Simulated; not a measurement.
Relaxed structure of AsH3 on the (110) surface of AgCl, one molecule per 42.9 Å² (the molecule's atoms stand last):

```
CELL_PARAMETERS angstrom
7.79325 0.00000 0.00000
0.00000 5.51066 0.00000
0.00000 0.00000 26.03574
ATOMIC_POSITIONS crystal
Ag 0.25000 0.00000 0.30727
Ag 0.75000 0.00000 0.30727
Cl 0.25000 0.50000 0.30727
Cl 0.75000 0.50000 0.30727
Ag 0.50000 0.50000 0.38210
Ag 0.00000 0.50000 0.38210
Cl 0.50000 0.00000 0.38210
Cl 0.00000 0.00000 0.38210
Ag 0.73155 0.01654 0.46761
Ag 0.23088 0.98940 0.45933
Cl 0.74909 0.51199 0.45465
Cl 0.26092 0.47752 0.46059
Ag 0.01009 0.64896 0.51451
Ag 0.50545 0.43853 0.53173
Cl 0.97308 0.08805 0.54007
Cl 0.46505 0.95905 0.53177
As 0.70454 0.51166 0.60869
H 0.77176 0.32247 0.64626
H 0.88272 0.60361 0.59247
H 0.67559 0.71131 0.64829
```

These are results of an electronic-structure code, DFT PBE+D3(BJ), scalar-relativistic, plane waves, PAW, not measurements. Cutoff 420 eV; k points 2×3×1 on the computed 20-atom cell (Γ-centred); Gaussian smearing, width 0.05 eV; no spin polarisation. The cell repeats along c with a dipole correction in the vacuum.

The slab and the molecular layer are also computed alone at these places.

(1) How does the adsorption energy per molecule split into interaction and deformation?

(2) How much charge moves across the plane at z = 14.74 Å, midway between slab and molecule?

(3) How does the density difference (whole less rigid parts, positive where electrons gather), summed over the plane, run along c?

Results:

(1) E_ads = -0.855 eV: interaction of the rigid parts -0.918 eV, deformation of the slab +0.051 eV, deformation of the molecule with its lateral interactions +0.013 eV.

(2) About 0.04 electrons a cell move down to the slab; half the integral of |Δρ| is 0.29 e.

(3) (z (Å), Δρ (e/Å)): (6.08, 0.000), (6.22, 0.000), (6.51, 0.000), (6.65, 0.000), (6.80, 0.000), (7.09, 0.000), (7.23, 0.000), (7.38, 0.000), (7.67, 0.000), (7.81, -0.001), (7.96, -0.001), (8.24, 0.000), (8.39, 0.000), (8.53, 0.000), (8.68, 0.000), (8.97, -0.001), (9.11, -0.001), (9.26, -0.001), (9.55, 0.000), (9.69, 0.000), (9.84, 0.000), (10.13, 0.001), (10.27, 0.002), (10.41, 0.003), (10.70, 0.006), (10.85, 0.007), (10.99, 0.007), (11.28, 0.003), (11.43, -0.001), (11.57, -0.005), (11.86, -0.006), (12.01, 0.000), (12.15, 0.005), (12.44, 0.000), (12.58, -0.009), (12.73, -0.017), (12.87, -0.023), (13.16, -0.029), (13.31, -0.028), (13.45, -0.015), (13.74, 0.026), (13.89, 0.038), (14.03, 0.046), (14.32, 0.055), (14.46, 0.072), (14.61, 0.102), (14.90, 0.126), (15.04, 0.098), (15.19, 0.052), (15.48, -0.027), (15.62, -0.043), (15.77, -0.054), (16.06, -0.062), (16.20, -0.051), (16.34, -0.037), (16.63, -0.032), (16.78, -0.038), (16.92, -0.042), (17.07, -0.042), (17.36, -0.032), (17.50, -0.025), (17.65, -0.019), (17.94, -0.011), (18.08, -0.007), (18.23, -0.005), (18.51, -0.003), (18.66, -0.002), (18.80, -0.001), (19.09, -0.001), (19.24, 0.000)

Wall time of the runs, where recorded: PBE+D3(BJ) cell relaxation (2 atoms), 1.8 s; PBE+D3(BJ) single point (3 runs, 4 to 20 atoms), 2.6 to 30 s each; PBE+D3(BJ) relaxation (4 runs, 16 to 20 atoms), 73 s to 11 min each. They ran on 4 threads of Arm Neoverse V1. Launch command: `dft run input.yaml --threads 4 --pin off --max-ram 10240MiB --backend cpu --events-out ev --progress --plain --runs-dir out`. Each time covers all that its run computed. The hosts were shared, and the program was a development build.
